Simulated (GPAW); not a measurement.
Crystal: TiO.

```xyz
6
Lattice="4.0867 0.0000 0.0000 0.0000 4.0867 0.0000 0.0000 0.0000 4.0867" Properties=species:S:1:pos:R:3 pbc="T T T"
Ti    2.0433    0.0000    2.0433
Ti    0.0000    2.0433    2.0433
Ti    2.0433    2.0433    0.0000
O     0.0000    0.0000    2.0433
O     2.0433    0.0000    0.0000
O     0.0000    2.0433    0.0000
```

The cell comes from a database or a generator and needn't be the stable form of this composition.

```yaml
Program: GPAW 26.7.0
Task: relaxation of cell and atoms
Functional: PBEsol
Dispersion: D3(BJ)+ATM
Potentials_or_basis: PAW data sets generated in the run's folder for this functional
Cutoff: 800 eV
Basis: pw
k_mesh: 6 × 6 × 6
Occupations: fermi-dirac, width 0.05 eV
Spin: no spin polarisation
```

At the start: pressure -10.8 GPa; volume 11.38 Å³/atom.

Question: Where does the relaxation end?

Answer: Over 4 steps the energy falls by 18.7 meV/atom and the volume is 10.81 Å³/atom (-5.0 %); space group Pm-3m (No. 221, to 0.05 Å).

The path:
| step | energy change (eV) | largest force (eV/Å) | pressure (GPa) | volume (Å³) |
| --- | --- | --- | --- | --- |
| 1 | 0.0000 | 0.0000 | -10.80 | 68.25 |
| 2 | -0.0231 | 0.0000 | -9.75 | 67.88 |
| 3 | -0.1111 | 0.0000 | 0.66 | 64.67 |
| 4 | -0.1121 | 0.0000 | -0.03 | 64.86 |

Final structure:
```yaml
crystal:
  lattice:
    - [4.01790, 0.00000, 0.00000]
    - [0.00000, 4.01790, 0.00000]
    - [0.00000, 0.00000, 4.01790]
  atoms:
    - { symbol: Ti, position: [0.50000, 0.00000, 0.50000] }
    - { symbol: Ti, position: [0.00000, 0.50000, 0.50000] }
    - { symbol: Ti, position: [0.50000, 0.50000, 0.00000] }
    - { symbol: O, position: [0.00000, 0.00000, 0.50000] }
    - { symbol: O, position: [0.50000, 0.00000, 0.00000] }
    - { symbol: O, position: [0.00000, 0.50000, 0.00000] }
```

Caveat: the real-space grid changes only in steps as the cell moves; pairwise dispersion overbinds metals, which lowers pressure and volume.

The GPAW run behind this (6 atoms in its input) took 3.3 min of wall time on one thread of Arm Neoverse V2. The host was shared with other jobs.
